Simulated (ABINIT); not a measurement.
Runs of ABINIT 10.8.3 (patched build) on MoPt. Symmetry: P-6m2, No. 187, hexagonal system. The conventional cell has a = 2.821 Å, b = 2.821 Å, c = 4.527 Å, α = 90.00°, β = 90.00°, γ = 120.00°. Around Pt (site symmetry -6m2) lie 6 Mo at 2.79 Å and 6 Pt at 2.82 Å. Around Mo (site symmetry -6m2) lie 6 Pt at 2.79 Å and 6 Mo at 2.82 Å. The cell comes from a database or a generator and needn't be the stable form of this composition.

```csv
task,level,potentials or basis,cell,cutoff smearing ecutsm (Ha),optimiser,force threshold (eV/Å),dispersion computed by,cell freedom (optcell),gap on the mesh (eV),pressure (GPa),relaxed volume (Å³/atom)
relaxation of cell and atoms,PBE+D3(BJ),JTH PAW PBE v2.0,relaxed,0.5,LBFGS,0.05,simple-dftd3 1.7.0,-,none,-0.1,15.07
relaxation of cell and atoms,PBE,JTH PAW PBE v2.0,relaxed,0.5,LBFGS,0.05,-,-,none,0.1,15.51
relaxation of cell and atoms,PBE+D4,JTH PAW PBE v2.0,relaxed,0.5,LBFGS,0.05,dftd4 4.3.1,-,none,-0.1,(a)
single point,PBE,JTH PAW PBE v2.0,"atoms moved at random, drawn with an rms of 0.05 Å",-,-,-,-,-,none,-1.2,-
relaxation of cell and atoms,PBEsol,JTH PAW PBE v2.0,relaxed,0.5,-,-,-,2,none,0.0,15.04
relaxation of cell and atoms,LDA,JTH PAW LDA v2.0,relaxed,0.5,-,-,-,2,none,0.0,14.74
relaxation of cell and atoms,PBE+D3,JTH PAW PBE v2.0,relaxed,0.5,LBFGS,0.05,simple-dftd3 1.7.0,-,none,-0.1,15.09
single point,PBE,JTH PAW PBE v2.0,as given,-,-,-,-,-,none,(b),-
```

Alike in all rows: no spin polarisation; k mesh 11 × 11 × 6; cutoff (eV) 435; smearing fermi-dirac 0.05 eV.

Fill in the values left out.

(a) 15.14; (b) -1.5.

Caveats: pairwise dispersion overbinds metals, which lowers pressure and volume (some runs); the PAW data sets were made with another functional, which shifts forces and pressure a little (some runs).

A k mesh can miss the band edges, and the runs leave out spin-orbit coupling on Mo, Pt.

A gap of «none» marks a metal or a gap under the smearing width.

Wall time of the runs with 2 atoms in the input: PBE single point (2 runs), 26 s to 2.1 min each; PBE cell relaxation, 95 s; LDA cell relaxation, 2.3 min; PBE+D3(BJ) cell relaxation, 2.8 min; PBE+D3 cell relaxation, 2.8 min; PBEsol cell relaxation, 2.8 min; PBE+D4 cell relaxation, 2.8 min. They ran on one thread of Arm Neoverse V1 or Arm Neoverse V2. This isn't a like-for-like benchmark. The hosts were shared with other jobs.
